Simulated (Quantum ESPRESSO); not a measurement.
# SrCoO3 (Pm-3m) in Quantum ESPRESSO: reference runs, part 2 of 2

Quantum ESPRESSO 7.5. The steps go on from the part before.

### Step 3. Single point, PBE, collinear spin, ferromagnetic start (atoms moved at random, drawn with an rms of 0.05 Å)

Input file pw.in:

```
&CONTROL
  calculation = 'scf'
  prefix = 'pwscf'
  outdir = './tmp'
  pseudo_dir = './pseudo'
  tprnfor = .true.
  tstress = .true.
  disk_io = 'nowf'
/
&SYSTEM
  ibrav = 0
  nat = 5
  ntyp = 3
  ecutwfc = 55
  ecutrho = 440
  nbnd = 34
  occupations = 'smearing'
  smearing = 'fd'
  degauss = 0.00367493
  nspin = 2
  starting_magnetization(1) = 0
  starting_magnetization(2) = 0.1176
  starting_magnetization(3) = 0
/
&ELECTRONS
  conv_thr = 1d-09
  electron_maxstep = 120
  mixing_beta = 0.3
/
ATOMIC_SPECIES
Sr    87.6200 Sr_pbe_v1.uspp.F.UPF
Co    58.9332 Co_pbe_v1.2.uspp.F.UPF
O     15.9990 O.pbe-n-kjpaw_psl.0.1.UPF
CELL_PARAMETERS angstrom
   3.8289000000    0.0000000000    0.0000000000
   0.0000000000    3.8289000000    0.0000000000
   0.0000000000    0.0000000000    3.8289000000
ATOMIC_POSITIONS crystal
Sr     0.0041990000    0.0015220000   -0.0101150000
Co     0.5025790000    0.4975000000    0.4960800000
O      0.5095030000   -0.0027770000    0.5071320000
O     -0.0073570000    0.5131200000    0.4898170000
O      0.4980680000    0.4965910000   -0.0002860000
K_POINTS automatic
7 7 7 0 0 0
```

Potentials or basis: SSSP 1.3 efficiency PBE.

Command:

```sh
OMP_NUM_THREADS=1 pw.x -in pw.in > pw.out
```

pw.out:

```text
This program is part of the open-source Quantum ESPRESSO suite
     for quantum simulation of materials; please cite
         "P. Giannozzi et al., J. Phys.:Condens. Matter 21 395502 (2009);
         "P. Giannozzi et al., J. Phys.:Condens. Matter 29 465901 (2017);
         "P. Giannozzi et al., J. Chem. Phys. 152 154105 (2020);
     in publications or presentations arising from this work. More details at

     file O.pbe-n-kjpaw_psl.0.1.UPF: wavefunction(s)  2P renormalized

     G-vector sticks info
     --------------------
     sticks:   dense  smooth     PW     G-vecs:    dense   smooth      PW
     Sum        1829     917    277                58893    20815    3407

     Using Slab Decomposition

     bravais-lattice index     =            0
     lattice parameter (alat)  =       7.2356  a.u.
     unit-cell volume          =     378.8076 (a.u.)^3
     number of atoms/cell      =            5
     number of atomic types    =            3
     number of electrons       =        45.00
     number of Kohn-Sham states=           34
     kinetic-energy cutoff     =      55.0000  Ry
     charge density cutoff     =     440.0000  Ry
     scf convergence threshold =      1.0E-09
     mixing beta               =       0.3000
     number of iterations used =            8  plain     mixing
     Exchange-correlation= SLA  PW   PBX  PBC
                           (   1   4   3   4   0   0   0)

     celldm(1)=   7.235572  celldm(2)=   0.000000  celldm(3)=   0.000000
     celldm(4)=   0.000000  celldm(5)=   0.000000  celldm(6)=   0.000000

     crystal axes: (cart. coord. in units of alat)
               a(1) = (   1.000000   0.000000   0.000000 )
               a(2) = (   0.000000   1.000000   0.000000 )
               a(3) = (   0.000000   0.000000   1.000000 )

     reciprocal axes: (cart. coord. in units 2 pi/alat)
               b(1) = (  1.000000  0.000000  0.000000 )
               b(2) = (  0.000000  1.000000  0.000000 )
               b(3) = (  0.000000  0.000000  1.000000 )

     PseudoPot. # 1 for Sr read from file:
     Sr_pbe_v1.uspp.F.UPF
     Pseudo is Ultrasoft + core correction, Zval = 10.0
     Generated by new atomic code, or converted to UPF format
     Using radial grid of  883 points,  6 beta functions with:
                l(1) =   0
                l(2) =   0
                l(3) =   1
                l(4) =   1
                l(5) =   2
                l(6) =   2
     Q(r) pseudized with  6 coefficients,  rinner =    1.400   1.400   1.400
                                                       1.400   1.400

     PseudoPot. # 2 for Co read from file:
     Co_pbe_v1.2.uspp.F.UPF
     Pseudo is Ultrasoft + core correction, Zval = 17.0
     Generated by new atomic code, or converted to UPF format
     Using radial grid of  863 points,  6 beta functions with:
                l(1) =   0
                l(2) =   0
                l(3) =   1
                l(4) =   1
                l(5) =   2
                l(6) =   2
     Q(r) pseudized with  8 coefficients,  rinner =    1.200   1.200   1.200
                                                       1.200   1.200

     PseudoPot. # 3 for O  read from file:
     O.pbe-n-kjpaw_psl.0.1.UPF
     Pseudo is Projector augmented-wave + core cor, Zval =  6.0
     Generated using "atomic" code by A. Dal Corso  v.5.0.99 svn rev. 10869
     Shape of augmentation charge: BESSEL
     Using radial grid of 1095 points,  4 beta functions with:
                l(1) =   0
                l(2) =   0
                l(3) =   1
                l(4) =   1
     Q(r) pseudized with 0 coefficients

     atomic species   valence    mass     pseudopotential
     Sr               10.00    87.62000     Sr( 1.00)
     Co               17.00    58.93320     Co( 1.00)
     O                 6.00    15.99900     O ( 1.00)

     Starting magnetic structure
     atomic species   magnetization
     Sr              0.000
     Co              0.118
     O               0.000

     No symmetry found

   Cartesian axes

     site n.     atom                  positions (alat units)
         1        Sr     tau(   1) = (   0.0041990   0.0015220  -0.0101150  )
         2        Co     tau(   2) = (   0.5025790   0.4975000   0.4960800  )
         3        O      tau(   3) = (   0.5095030  -0.0027770   0.5071320  )
         4        O      tau(   4) = (  -0.0073570   0.5131200   0.4898170  )
         5        O      tau(   5) = (   0.4980680   0.4965910  -0.0002860  )

     number of k points=   172  Fermi-Dirac smearing, width (Ry)=  0.0037

     Number of k-points >= 100: set verbosity='high' to print them.

     Dense  grid:    58893 G-vectors     FFT dimensions: (  50,  50,  50)

     Smooth grid:    20815 G-vectors     FFT dimensions: (  36,  36,  36)

     Check: negative core charge=   -0.000012
     Generating pointlists ...
     new r_m :   0.2851 (alat units)  2.0631 (a.u.) for type    1
     new r_m :   0.2023 (alat units)  1.4635 (a.u.) for type    2
     new r_m :   0.2023 (alat units)  1.4635 (a.u.) for type    3

     Initial potential from superposition of free atoms

     starting charge      43.9663, renormalised to      45.0000

     negative rho (up, down):  3.250E-02 3.250E-02
     Starting wfcs are   38 randomized atomic wfcs

     Self-consistent Calculation

     iteration #  1     ecut=    55.00 Ry     beta= 0.30
     Davidson diagonalization with overlap
     ethr =  1.00E-02,  avg # of iterations =  4.2

     negative rho (up, down):  3.222E-02 3.221E-02

     total energy              =    -492.32553906 Ry
     estimated scf accuracy    <       5.37021706 Ry

     total magnetization       =     2.58 Bohr mag/cell
     absolute magnetization    =     2.59 Bohr mag/cell

     iteration #  2     ecut=    55.00 Ry     beta= 0.30
     Davidson diagonalization with overlap
     ethr =  1.00E-02,  avg # of iterations =  2.0

     negative rho (up, down):  3.221E-02 3.221E-02

     total energy              =    -492.78166850 Ry
     estimated scf accuracy    <       9.13016197 Ry

     total magnetization       =     0.32 Bohr mag/cell
     absolute magnetization    =     0.35 Bohr mag/cell

     iteration #  3     ecut=    55.00 Ry     beta= 0.30
     Davidson diagonalization with overlap
     ethr =  1.00E-02,  avg # of iterations =  2.0

     negative rho (up, down):  3.227E-02 3.226E-02

     total energy              =    -493.76850497 Ry
     estimated scf accuracy    <       0.80060915 Ry

     total magnetization       =     2.62 Bohr mag/cell
     absolute magnetization    =     2.64 Bohr mag/cell

     iteration #  4     ecut=    55.00 Ry     beta= 0.30
     Davidson diagonalization with overlap
     ethr =  1.78E-03,  avg # of iterations =  1.0

     negative rho (up, down):  3.261E-02 3.255E-02

     total energy              =    -493.82275337 Ry
     estimated scf accuracy    <       0.02608239 Ry
[... 112 lines left out ...]
     iteration # 14     ecut=    55.00 Ry     beta= 0.30
     Davidson diagonalization with overlap
     ethr =  3.34E-10,  avg # of iterations =  2.1

     negative rho (up, down):  3.299E-02 3.289E-02

     total energy              =    -493.82832596 Ry
     estimated scf accuracy    <       0.00000009 Ry

     total magnetization       =     2.82 Bohr mag/cell
     absolute magnetization    =     2.85 Bohr mag/cell

     iteration # 15     ecut=    55.00 Ry     beta= 0.30
     Davidson diagonalization with overlap
     ethr =  1.93E-10,  avg # of iterations =  2.0

     negative rho (up, down):  3.299E-02 3.289E-02

     total energy              =    -493.82832604 Ry
     estimated scf accuracy    <       0.00000005 Ry

     total magnetization       =     2.82 Bohr mag/cell
     absolute magnetization    =     2.85 Bohr mag/cell

     iteration # 16     ecut=    55.00 Ry     beta= 0.30
     Davidson diagonalization with overlap
     ethr =  1.12E-10,  avg # of iterations =  1.5

     negative rho (up, down):  3.299E-02 3.289E-02

     Magnetic moment per site  (integrated on atomic sphere of radius R)
     atom   1 (R=0.285)  charge=  7.4272  magn=  0.0092
     atom   2 (R=0.202)  charge= 13.8903  magn=  1.9996
     atom   3 (R=0.202)  charge=  5.1502  magn=  0.1936
     atom   4 (R=0.202)  charge=  5.1509  magn=  0.1947
     atom   5 (R=0.202)  charge=  5.1504  magn=  0.1967

     End of self-consistent calculation

     Number of k-points >= 100: set verbosity='high' to print the bands.

     the Fermi energy is    10.6549 ev

!    total energy              =    -493.82832606 Ry
     estimated scf accuracy    <          9.3E-10 Ry
     smearing contrib. (-TS)   =      -0.00220274 Ry
     internal energy E=F+TS    =    -493.82612332 Ry

     The total energy is F=E-TS. E is the sum of the following terms:
     one-electron contribution =    -261.07211320 Ry
     hartree contribution      =     156.07648062 Ry
     xc contribution           =     -73.24017311 Ry
     ewald contribution        =    -287.02967462 Ry
     one-center paw contrib.   =     -28.56064302 Ry

     total magnetization       =     2.82 Bohr mag/cell
     absolute magnetization    =     2.85 Bohr mag/cell

     convergence has been achieved in  16 iterations

     negative rho (up, down):  3.299E-02 3.289E-02

     Forces acting on atoms (cartesian axes, Ry/au):

     atom    1 type  1   force =    -0.00166827   -0.00118041    0.00466252
     atom    2 type  2   force =    -0.00466801    0.00157199   -0.00022243
     atom    3 type  3   force =    -0.00959565    0.00955761   -0.00464086
     atom    4 type  3   force =     0.01946512   -0.00931998    0.00439488
     atom    5 type  3   force =    -0.00353319   -0.00062922   -0.00419412

     Total force =     0.027762     Total SCF correction =     0.000031

     Computing stress (Cartesian axis) and pressure

     negative rho (up, down):  3.299E-02 3.289E-02
          total   stress  (Ry/bohr**3)                   (kbar)     P=       10.66
   0.00008856  -0.00000572   0.00000176           13.03       -0.84        0.26
  -0.00000572   0.00006640   0.00000377           -0.84        9.77        0.55
   0.00000176   0.00000377   0.00006243            0.26        0.55        9.18

=------------------------------------------------------------------------------=
   JOB DONE.
=------------------------------------------------------------------------------=
```

It took 13 min on 1 thread of Arm Neoverse V1, shared host; peak memory 0.71 GiB.

Results:

| Quantity | Value |
| --- | --- |
| Free energy | -6718.8767 eV |
| Pressure | 1.1 GPa |
| Largest force | 0.566 eV/Å |
| Band gap on the k mesh | none (metal or under the smearing width) |
| Net moment | 2.82 μB per cell |
| Absolute moment | 2.85 μB per cell |
| Site moments | Sr +0.01; Co +2.00; O +0.19, +0.20 μB |
| Valence electrons inside the program's atomic spheres | Sr 7.43; Co 13.89; O 5.15 |

Forces in eV/Å, atoms in the order of the input:
```
Sr  -0.043 -0.030  0.120
Co  -0.120  0.040 -0.006
O   -0.247  0.246 -0.119
O    0.500 -0.240  0.113
O   -0.091 -0.016 -0.108
```

Caveat: negative density in the last step hints at a falsely converged state; a cell with one magnetic atom can't hold antiferromagnetic order, which such compounds often take; semilocal functionals often make such compounds metallic where correlation or magnetic order opens a gap, which also shifts bond lengths.
